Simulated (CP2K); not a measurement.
# BP (F-43m) in CP2K: further runs, part 2 of 2

CP2K 2026.2. Earlier steps stand in the parts before.

## Step 3: Atomic charges, PBE (strain_c = -0.02)

Input file bp_charges.inp:

```
&GLOBAL
  PROJECT bp_charges
  RUN_TYPE ENERGY_FORCE
  PRINT_LEVEL LOW
&END GLOBAL
&FORCE_EVAL
  METHOD QS
  STRESS_TENSOR ANALYTICAL
  &DFT
    BASIS_SET_FILE_NAME BASIS_MOLOPT_UZH
    POTENTIAL_FILE_NAME POTENTIAL_UZH
    &MGRID
      CUTOFF 450
      REL_CUTOFF 60
      NGRIDS 4
    &END MGRID
    &QS
      METHOD GPW
      EPS_DEFAULT 1.0E-9
    &END QS
    &KPOINTS
      SCHEME MONKHORST-PACK 10 10 10
      GAMMA_CENTERED T
      SYMMETRY T
      SYMMETRY_BACKEND SPGLIB
    &END KPOINTS
    &SCF
      SCF_GUESS ATOMIC
      EPS_SCF 1.0E-6
      MAX_SCF 100
      ADDED_MOS 10
      CHOLESKY OFF
      EPS_EIGVAL 1.0E-7
      &DIAGONALIZATION ON
        ALGORITHM STANDARD
      &END DIAGONALIZATION
      &MIXING ON
        METHOD BROYDEN_MIXING
        ALPHA 0.4
        BETA 1.5
        NBUFFER 8
      &END MIXING
      &SMEAR ON
        METHOD FERMI_DIRAC
        ELECTRONIC_TEMPERATURE 580.23
      &END SMEAR
    &END SCF
    &XC
      &XC_FUNCTIONAL PBE
      &END XC_FUNCTIONAL
    &END XC
    &PRINT
      &KPOINTS ON
      &END KPOINTS
      &MULLIKEN ON
      &END MULLIKEN
      &MO ON
        ENERGIES T
        OCCUPATION_NUMBERS T
        &EACH
          QS_SCF 0
        &END EACH
        ADD_LAST NUMERIC
      &END MO
      &LOWDIN ON
      &END LOWDIN
      &HIRSHFELD ON
        SHAPE_FUNCTION DENSITY
      &END HIRSHFELD
      &VORONOI ON
        VORONOI_RADII COVALENT
      &END VORONOI
      &E_DENSITY_CUBE ON
        STRIDE 1
      &END E_DENSITY_CUBE
      &V_HARTREE_CUBE ON
        STRIDE 1
      &END V_HARTREE_CUBE
      &ELF_CUBE ON
        STRIDE 1
      &END ELF_CUBE
    &END PRINT
  &END DFT
  &SUBSYS
    &CELL
      A 3.2088505730 0.0000000000 0.0000000000
      B 1.6044252865 2.7789461132 0.0000000000
      C 1.6044252865 0.9263153711 2.5676152112
      PERIODIC XYZ
    &END CELL
    &COORD
      SCALED
      P   0.7500000000 0.7500000000 0.7500000000
      B   0.0000000000 0.0000000000 0.0000000000
    &END COORD
    &KIND P
      BASIS_SET TZVP-MOLOPT-PBE-GTH-q5
      POTENTIAL GTH-PBE-q5
    &END KIND
    &KIND B
      BASIS_SET TZVP-MOLOPT-PBE-GTH-q3
      POTENTIAL GTH-PBE-q3
    &END KIND
    &PRINT
      &ATOMIC_COORDINATES ON
      &END ATOMIC_COORDINATES
      &CELL ON
      &END CELL
      &SYMMETRY ON
      &END SYMMETRY
    &END PRINT
  &END SUBSYS
  &PRINT
    &FORCES ON
    &END FORCES
    &STRESS_TENSOR ON
    &END STRESS_TENSOR
  &END PRINT
&END FORCE_EVAL
```

Potentials or basis: POTENTIAL_UZH P GTH-PBE-q5, B GTH-PBE-q3; TZVP-MOLOPT-PBE-GTH basis.

The run is started by

```console
$ OMP_NUM_THREADS=1 cp2k.psmp -i bp_charges.inp -o bp_charges.out
```

bp_charges.out:

```text

 CP2K| version string:                                       CP2K version 2026.2
 CP2K| Input file name                                            bp_charges.inp

 GLOBAL| Force Environment number                                              1
 GLOBAL| Basis set file name                                    BASIS_MOLOPT_UZH
 GLOBAL| Potential file name                                       POTENTIAL_UZH
 GLOBAL| MM Potential file name                                     MM_POTENTIAL
 GLOBAL| Coordinate file name                                      __STD_INPUT__
 GLOBAL| Method name                                                        CP2K
 GLOBAL| Project name                                                 bp_charges
 GLOBAL| Run type                                                   ENERGY_FORCE
 GLOBAL| FFT library                                                       FFTW3
[... 6 lines left out ...]
 GLOBAL| Total number of message passing processes                             1
 GLOBAL| Number of threads for this process                                    1
 GLOBAL| CPU model name                                                  UNKNOWN

 CELL| Volume [angstrom^3]:                                            22.895997
 CELL| Vector a [angstrom]:       3.209     0.000     0.000   |a| =     3.208851
 CELL| Vector b [angstrom]:       1.604     2.779     0.000   |b| =     3.208851
 CELL| Vector c [angstrom]:       1.604     0.926     2.568   |c| =     3.166210
 CELL| Angle (b,c), alpha [degree]:                                    59.553498
 CELL| Angle (a,c), beta  [degree]:                                    59.553498
 CELL| Angle (a,b), gamma [degree]:                                    60.000000
 CELL| Numerically orthorhombic:                                              NO
 CELL| Periodicity                                                           XYZ

 CELL_REF| Volume [angstrom^3]:                                        22.895997
 CELL_REF| Vector a [angstrom     3.209     0.000     0.000   |a| =     3.208851
 CELL_REF| Vector b [angstrom     1.604     2.779     0.000   |b| =     3.208851
 CELL_REF| Vector c [angstrom     1.604     0.926     2.568   |c| =     3.166210
 CELL_REF| Angle (b,c), alpha [degree]:                                59.553498
 CELL_REF| Angle (a,c), beta  [degree]:                                59.553498
 CELL_REF| Angle (a,b), gamma [degree]:                                60.000000
 CELL_REF| Numerically orthorhombic:                                          NO
 CELL_REF| Periodicity                                                       XYZ
[... 9 lines left out ...]
 TOTAL NUMBERS AND MAXIMUM NUMBERS

  Total number of            - Atomic kinds:                                   2
                             - Atoms:                                          2
[... 435 lines left out ...]
 MO|     13               1.107112              30.126042               0.000000
 MO|     14               1.142867              31.098980               0.000000
 MO| Sum:                                                               8.000000
 MO| E(Fermi):            0.313785 a.u.          8.538527 eV
 MO| Band gap:            0.213248 a.u.          5.802778 eV

 [... the levels of further k-points ...]

 The electron density is written in Cube    file format to the file:

 bp_charges-ELECTRON_DENSITY-1_0.cube

 !-----------------------------------------------------------------------------!
                     Mulliken Population Analysis

 #  Atom  Element  Kind  Atomic population                           Net charge
       1     P        1          4.861017                              0.138983
       2     B        2          3.138983                             -0.138983
 # Total charge                              8.000000                 -0.000000

 !-----------------------------------------------------------------------------!

 !-----------------------------------------------------------------------------!
                           Hirshfeld Charges

  #Atom  Element  Kind  Ref Charge     Population                    Net charge
      1       P      1       5.000          4.883                         0.117
      2       B      2       3.000          3.117                        -0.117

  Total Charge                                                           -0.000
 !-----------------------------------------------------------------------------!

 VORONOI| Collecting electron density from MPI ranks and sending to library...
 VORONOI| Voronoi integration finished.

 LOWDIN POPULATION ANALYSIS

 #  Atom  Element  Kind  Atomic population                           Net charge
       1     P        1          4.520264                              0.479736
       2     B        2          3.479736                             -0.479736
 # Total charge                              8.000000                  0.000000

               ----- ELF is computed on the real space grid -----

 ELF is written in Cube    file format to the file:

 bp_charges-ELF_S1-1_0.cube

 ENERGY| Total FORCE_EVAL ( QS ) energy [hartree]             -9.454592243252938

 FORCES| Atomic forces [hartree/bohr]
 FORCES|   Atom     x               y               z               |f|
 FORCES|      1 -2.41359348E-08  5.14433188E-08  3.95466530E-03   3.95466530E-03
 FORCES|      2  2.40686416E-08 -5.14195661E-08 -3.95453427E-03   3.95453427E-03
 FORCES| Sum    -6.72932135E-11  2.37527128E-11  1.31036017E-07
 FORCES| Total atomic force                                       1.31036036E-07

 STRESS| Analytical stress tensor [bar]
 STRESS|                        x                   y                   z
 STRESS|      x        8.06349628181E+03   8.97709392800E-02  -4.45910748100E-03
 STRESS|      y        8.97709392800E-02   8.06315952842E+03  -2.75510716235E+00
 STRESS|      z       -4.45910748100E-03  -2.75510716235E+00   9.75610498351E+04
 STRESS| 1/3 Trace                                             3.78959018818E+04
 STRESS| Determinant                                           6.34315177633E+12

 STRESS| Eigenvectors and eigenvalues of the analytical stress tensor [bar]
 STRESS|                        1                   2                   3
 STRESS| Eigenvalues   8.06313701253E+03   8.06351871288E+03   9.75610499199E+04
 STRESS|      x          -0.242417397939      0.970172049266     -0.000000049855
 STRESS|      y           0.970172048806      0.242417397823     -0.000030784046
 STRESS|      z           0.000029853735      0.000007510956      0.999999999526
```

Results:

```
Free energy            : -257.2725 eV
Pressure               : 3.8 GPa
Largest force          : 0.203 eV/Å
Band gap on the k mesh : 1.30 eV, indirect (least direct gap 3.31 eV)
Mulliken charges       : P +0.14; B -0.14 e
Hirshfeld charges      : P +0.12; B -0.12 e
Voronoi charges        : P +0.09; B -0.09 e
```

Forces on the atoms (eV/Å):
```
P    0.000  0.000  0.203
B    0.000  0.000 -0.203
```

Levels at points of the mesh, in eV from the valence-band top:
```tsv
k point	band 1	band 2	band 3	band 4	band 5	band 6	band 7	band 8	band 9
(0.00, 0.00, 0.00)	-15.65	-0.04	-0.04	0.00	3.31	3.31	3.70	7.96	12.58
(0.00, 0.00, 0.50)	-12.07	-9.20	-1.92	-1.92	3.64	4.69	4.69	11.81	15.21
(0.00, 0.50, 0.00)	-12.31	-9.18	-1.75	-1.73	4.00	4.67	4.99	11.91	14.88
(0.00, 0.50, 0.50)	-10.69	-8.68	-4.28	-4.08	1.44	1.75	12.20	12.33	15.53
```

Caveat: Mulliken charges move with the basis; the basis of atomic orbitals isn't converged, which shifts pressures, moduli and gaps. A k mesh can miss the band edges.

## Step 4: Atomic charges, PBE (strain_c = 0.02)

Edit bp_charges.inp of step 3 so:

```diff
@@ -87,3 +87,3 @@
       B 1.6044252865 2.7789461132 0.0000000000
-      C 1.6044252865 0.9263153711 2.5676152112
+      C 1.6044252865 0.9263153711 2.6724158320
       PERIODIC XYZ
```

The run is started by

```console
$ OMP_NUM_THREADS=1 cp2k.psmp -i bp_charges.inp -o bp_charges.out
```

Results (log left out):

| Quantity | Value |
| --- | --- |
| Free energy | -257.2756 eV |
| Pressure | -2.7 GPa |
| Largest force | 0.127 eV/Å |
| Band gap on the k mesh | 1.37 eV, indirect (least direct gap 3.11 eV) |
| Mulliken charges | P +0.12; B -0.12 e |
| Hirshfeld charges | P +0.11; B -0.11 e |
| Voronoi charges | P +0.18; B -0.18 e |

Forces in eV/Å, atoms in the order of the input:
```
P    0.000  0.000 -0.127
B    0.000  0.000  0.127
```

Stress tensor (GPa, compression positive):
```
-0.19  0.00  0.00
 0.00 -0.19  0.00
 0.00  0.00 -7.78
```

Levels at points of the mesh, in eV from the valence-band top:
| k point | band 1 | band 2 | band 3 | band 4 | band 5 | band 6 | band 7 | band 8 |
| --- | --- | --- | --- | --- | --- | --- | --- | --- |
| (0.00, 0.00, 0.00) | -15.28 | -0.05 | 0.00 | 0.00 | 3.11 | 3.53 | 3.53 | 7.31 |
| (0.00, 0.00, 0.50) | -12.20 | -8.87 | -1.60 | -1.60 | 3.96 | 4.86 | 4.86 | 11.72 |
| (0.00, 0.50, 0.00) | -11.98 | -8.89 | -1.78 | -1.76 | 3.59 | 4.62 | 4.88 | 11.63 |
| (0.00, 0.50, 0.50) | -10.54 | -8.47 | -4.12 | -3.94 | 1.53 | 1.80 | 11.87 | 11.95 |

Caveat: Mulliken charges move with the basis; the basis of atomic orbitals isn't converged, which shifts pressures, moduli and gaps. A k mesh can miss the band edges.

## Step 5: Atomic charges, PBE (strain_c = -0.04)

Edit bp_charges.inp of step 4 so:

```diff
@@ -87,3 +87,3 @@
       B 1.6044252865 2.7789461132 0.0000000000
-      C 1.6044252865 0.9263153711 2.6724158320
+      C 1.6044252865 0.9263153711 2.5152149007
       PERIODIC XYZ
```

The run is started by

```console
$ OMP_NUM_THREADS=1 cp2k.psmp -i bp_charges.inp -o bp_charges.out
```

The run converged. Its results:

| Property | Result |
| --- | --- |
| Free energy | -257.2283 eV |
| Pressure | 7.9 GPa |
| Largest force | 0.496 eV/Å |
| Band gap on the k mesh | 1.22 eV, indirect (least direct gap 3.18 eV) |
| Mulliken charges | P +0.15; B -0.15 e |
| Hirshfeld charges | P +0.12; B -0.12 e |
| Voronoi charges | P +0.14; B -0.14 e |

Forces in eV/Å, atoms in the order of the input:
```
P    0.000  0.000  0.496
B    0.000  0.000 -0.496
```

Stress tensor (GPa, compression positive):
```
 1.37  0.00  0.00
 0.00  1.37  0.00
 0.00  0.00 20.85
```

Levels at points of the mesh, in eV from the valence-band top:
| k point | band 1 | band 2 | band 3 | band 4 | band 5 | band 6 | band 7 | band 8 |
| --- | --- | --- | --- | --- | --- | --- | --- | --- |
| (0.00, 0.00, 0.00) | -15.86 | -0.08 | -0.08 | 0.00 | 3.18 | 3.18 | 3.94 | 8.37 |
| (0.00, 0.00, 0.50) | -12.00 | -9.37 | -2.10 | -2.10 | 3.45 | 4.57 | 4.57 | 11.77 |
| (0.00, 0.50, 0.00) | -12.50 | -9.35 | -1.76 | -1.71 | 4.15 | 4.54 | 5.24 | 11.96 |
| (0.00, 0.50, 0.50) | -10.79 | -8.81 | -4.49 | -4.05 | 1.25 | 1.84 | 12.25 | 12.53 |

Caveat: Mulliken charges move with the basis; the basis of atomic orbitals isn't converged, which shifts pressures, moduli and gaps. A k mesh can miss the band edges.

## Step 6: The runs side by side

```csv
cell,gap on the mesh (eV),pressure (GPa),largest force (eV/Å)
strain_c = 0,1.37,0.3,-
strain_c = -0.02,1.30,3.8,0.20
strain_c = 0.02,1.37,-2.7,0.13
strain_c = -0.04,1.22,7.9,0.50
```

Alike in all rows: task atomic charges; level PBE; potentials or basis POTENTIAL_UZH P GTH-PBE-q5, B GTH-PBE-q3; TZVP-MOLOPT-PBE-GTH basis; no spin polarisation; k mesh 10 × 10 × 10; smearing fermi-dirac 0.05 eV.

Caveats: the basis of atomic orbitals isn't converged, which shifts pressures, moduli and gaps.

Total energies depend on the potentials used, so only differences within one code and one set of settings carry meaning.
